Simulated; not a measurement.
## Energy ranking of BaIn4 structures

Theory: DFT PBE, scalar-relativistic, plane waves, PAW. Settings: cutoff 420 eV, Γ-centred meshes no coarser than 0.19 Å⁻¹ for metals and 0.3 Å⁻¹ for insulators (2π included), Gaussian smearing.

These are static lattice energies at zero pressure. Only the structures computed here compete, so a lower one can exist. For metals, differences of a few meV/atom aren't resolved. No run is spin-polarised.

| # | started from | space group | atoms | V (Å³/atom) | ΔE (meV/atom) | gap on mesh (eV) |
| --- | --- | --- | --- | --- | --- | --- |
| 1 | database cell | I4/mmm (No. 139) | 5 | 31.3 | 0 | 0.00 |
| 2 | sites of a reported SiF4 cell, changed | Im-3m (No. 229) | 5 | 44.8 | 835 | 0.00 |

The lowest structure: Space group I4/mmm (No. 139), tetragonal, a = 5.075 Å, c = 12.170 Å. Ba has 16 In at 3.86–3.96 Å; In on Wyckoff site d (2 atoms of the primitive cell) has 4 In at 3.01 Å, 4 In at 3.59 Å and 4 Ba at 3.96 Å; In on Wyckoff site e (2 atoms of the primitive cell) has 5 In at 2.86–3.01 Å. Its energy against the elements is -0.37 eV/atom. Energies over the elements count from the lowest elemental structures computed at the same level, with no empirical corrections.

Space group I4/mmm (No. 139). a = 5.075 Å, b = 5.075 Å, c = 12.170 Å, α = 90.00°, β = 90.00°, γ = 90.00°
```csv
atom,site,symmetry,x,y,z
Ba,2a,4/mmm,0.0000,0.0000,0.0000
In,4d,-4m2,0.0000,0.5000,0.2500
In,4e,4mm,0.5000,0.5000,0.1174
```

The second: Space group Im-3m (No. 229), cubic, a = 7.654 Å. Ba has 8 In at 3.31 Å; In is coordinated by 2 Ba at 3.31 Å and 6 In at 3.83 Å.

Run times: 7 of the runs behind this needed 3.5 s to 3.7 min of wall time each (median 77 s), on one thread of various AMD EPYC, Arm Neoverse and Intel Xeon processors (where recorded). Launch command of the longest: `dft run input.yaml --threads 1 --pin off --max-ram 2560MiB --backend cpu --events-out ev --progress --plain --runs-dir out`. Some hosts were shared, so the times are rough. The program was a development build.
